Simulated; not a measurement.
# AlN across functionals

```yaml
crystal:
  lattice:
    - [0.00000, 1.97800, 1.97800]
    - [1.97800, 0.00000, 1.97800]
    - [1.97800, 1.97800, 0.00000]
  atoms:
    - { symbol: Al, position: [0.00000, 0.00000, 0.00000] }
    - { symbol: N, position: [0.50000, 0.50000, 0.50000] }
```

Atom numbers follow the list: Al1, N2.

The geometry is COD entry 1523095, unchecked; take it as a test cell.

One fixed cell is solved with several functionals by LAPW (all electrons), scalar-relativistically. A positive pressure means that the functional wants a larger cell.

Sampling and basis: a Γ-centred 10×10×10 k mesh, Fermi–Dirac smearing of 0.02 eV, basis error target 1 meV/atom, no spin polarisation.

```csv
setting,P (GPa),gap over the k mesh and a high-symmetry path (eV),"lowest level at Γ above −25 eV, from the valence-band top or, without a gap, the Fermi level (eV)"
PBE,?,5.19,-18.16
LDA,?,5.09,-18.02
PBEsol,20.00,5.03,-18.16
r²SCAN,19.23,5.92,-19.03
```

**Question.** Give the missing entry: row "PBE", column "P (GPa)".

**Answer.** 25.51.

**Question.** Fill in "P (GPa)" for the row "LDA".

**Answer.** 12.45.

Time and hardware: 4 timed runs behind this (inputs of 2 atoms) took 5.8 to 9.8 s of wall time each, on one thread of Intel Xeon Platinum 8175M (Skylake/Cascade Lake), where recorded. Some hosts were shared, and the program was a development build.
